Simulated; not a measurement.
# YbP under changes of volume

One of the cells (21.387 Å³/atom); the others are scaled copies at fixed shape and fractional positions:

```
Yb P
1.0
     0.00000    2.77575    2.77575
     2.77575    0.00000    2.77575
     2.77575    2.77575    0.00000
Yb P
1 1
Cartesian
  2.7757 2.7757 2.7757
  0.0000 0.0000 0.0000
```

```yaml
Program: an electronic-structure code
Functional: LDA
Potentials_or_basis: built-in PAW
Cutoff: "420 eV (not typed: the program's choice for these potentials)"
k_mesh: 8 × 8 × 8
Occupations: fermi-dirac, width 0.05 eV
Spin: collinear spin, ferromagnetic start
Starting_moments: "[1.0, 0.0] μB"
```

```csv
volume (Å³/atom),energy over the lowest point (meV/atom),pressure (GPa)
20.103,0.00,0.6
20.531,0.78,-1.0
20.959,5.74,-2.5
21.387,14.45,-3.9
21.814,26.54,-5.1
22.242,41.69,-6.2
22.670,?,?
```

Task: What does the run at 22.670 Å³/atom give?

Result: Energy over the lowest point 59.58 meV/atom; pressure -7.1 GPa.

Worked out: A Birch-Murnaghan fit of order 3 (a polynomial in V^(-2/3)) to the other rows has its minimum at 20.24 Å³/atom with B0 = V·E''(V) = 79 GPa and B' = 4.0. It gives 59.60 meV/atom at 22.670 Å³/atom, against the run's 59.58, and -dE/dV = -7.2 GPa, against -7.1.

Energies are extrapolated to zero smearing.

Caveats: without U or exact exchange the f levels are misplaced, which can close gaps and shift moments and volumes; the PAW data sets come from PBE, with cores solved anew for the run's functional, which leaves a small shift of forces and pressure; the starting moments weren't kept.

Timing: 7 timed runs behind this (LDA single point; inputs of 2 atoms) took 2.5 to 3 s of wall time each (median 2.8 s), on 2 threads of AMD EPYC 7R43 (Zen 3). Launch command: `dft run input.yaml --threads 2 --pin off --max-ram 5632MiB --backend cpu --events-out ev --progress --plain --runs-dir out`. The hosts were shared, and the program was a development build.
